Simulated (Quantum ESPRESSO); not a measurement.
A calculation with Quantum ESPRESSO 7.5 of TaRu (native input, structure typed inline):

The input pw.in:

```
&CONTROL
  calculation = 'scf'
  prefix = 'pwscf'
  outdir = './tmp'
  pseudo_dir = './pseudo'
  tprnfor = .true.
  tstress = .true.
  disk_io = 'low'
/
&SYSTEM
  ibrav = 0
  celldm(1) = 8
  nat = 2
  ntyp = 2
  ecutwfc = 56
  ecutrho = 448
  nbnd = 22
  occupations = 'smearing'
  smearing = 'fd'
  degauss = 0.00367493
/
&ELECTRONS
  conv_thr = 4d-10
  electron_maxstep = 120
  mixing_beta = 0.5
/
ATOMIC_SPECIES
Ta   180.9479 ta_pbesol_v1.uspp.F.UPF
Ru   101.0700 ru_pbesol_v1.2.uspp.F.UPF
CELL_PARAMETERS alat
  0.7211667323103   0.0000000000000   0.0000000000000
  0.0000000000000   0.7211667323103   0.0000000000000
  0.0000000000000   0.0000000000000   0.8005352295446
ATOMIC_POSITIONS crystal
Ta     0.5000000000    0.5000000000    0.5000000000
Ru     0.0000000000    0.0000000000    0.0000000000
K_POINTS automatic
9 9 8 0 0 0
```

File pp_density.in:

```
&INPUTPP
  prefix = 'pwscf'
  outdir = './tmp'
  filplot = 'density.dat'
  plot_num = 0
/
&PLOT
  nfile = 1
  filepp(1) = 'density.dat'
  iflag = 3
  output_format = 6
  fileout = 'density.cube'
/
```

pp_potential.in

```
&INPUTPP
  prefix = 'pwscf'
  outdir = './tmp'
  filplot = 'potential.dat'
  plot_num = 11
/
&PLOT
  nfile = 1
  filepp(1) = 'potential.dat'
  iflag = 3
  output_format = 6
  fileout = 'potential.cube'
/
```

Potentials or basis: GBRV 1.5 PBEsol.

Run with:

```bash
$ OMP_NUM_THREADS=1 mpirun -n 2 pw.x -nk 2 -in pw.in > pw.out
$ OMP_NUM_THREADS=1 mpirun -n 1 pp.x -in pp_density.in > pp_density.out
$ OMP_NUM_THREADS=1 mpirun -n 1 pp.x -in pp_potential.in > pp_potential.out
```

Task: Write the same calculation in another form: ASE script, structure from a POSCAR.

Result: As run:

File run.py:

```python
import numpy as np
from ase.calculators.espresso import Espresso, EspressoProfile
from ase.io import read

atoms = read('POSCAR')

input_data = {
    'control': {'calculation': 'scf', 'prefix': 'pwscf', 'outdir': './tmp', 'tprnfor': True, 'tstress': True, 'disk_io': 'nowf'},
    'system': {'ecutwfc': 56.0, 'ecutrho': 448.0, 'nbnd': 22, 'occupations': 'smearing', 'smearing': 'fd', 'degauss': 0.00367493},
    'electrons': {'conv_thr': 4e-10, 'electron_maxstep': 120, 'mixing_beta': 0.5},
}
pseudopotentials = {'Ru': 'ru_pbesol_v1.2.uspp.F.UPF', 'Ta': 'ta_pbesol_v1.uspp.F.UPF'}
profile = EspressoProfile(command='mpirun -n 2 pw.x -nk 2', pseudo_dir='pseudo')
dft = Espresso(profile=profile, input_data=input_data, pseudopotentials=pseudopotentials, kpts=(9, 9, 8), koffset=(0, 0, 0))
atoms.calc = dft

print(f'energy {atoms.get_potential_energy():.8f} eV')
print('forces (eV/A)')
print(np.round(atoms.get_forces(), 6))
print('stress (eV/A^3, Voigt)')
print(np.round(atoms.get_stress(), 8))
print(f'Fermi level {dft.get_fermi_level():.4f} eV')
```

The input POSCAR:

```
TaRu
1.0
    3.0530000000      0.0000000000      0.0000000000
    0.0000000000      3.0530000000      0.0000000000
    0.0000000000      0.0000000000      3.3890000000
Ta Ru
1 1
Direct
    0.5000000000      0.5000000000      0.5000000000
    0.0000000000      0.0000000000      0.0000000000
```

Potentials or basis: GBRV 1.5 PBEsol.

The run is started by

```console
$ OMP_NUM_THREADS=1 python run.py
```

Both were run:

|  | native input, structure typed inline | ASE script, structure from a POSCAR |
| --- | --- | --- |
| Pressure | -5.3 GPa | -5.3 GPa |
| Band gap on the k mesh | none (metal or under the smearing width) | none (metal or under the smearing width) |

Keys that steer only the numerical path or the files written may differ.

Timing: of two timed runs behind this (PBEsol single point; inputs of 2 atoms), the shorter needed 20 s of wall time and the longer 22 s, on 2 MPI ranks of Arm Neoverse V2. The hosts were shared, so the times are rough.
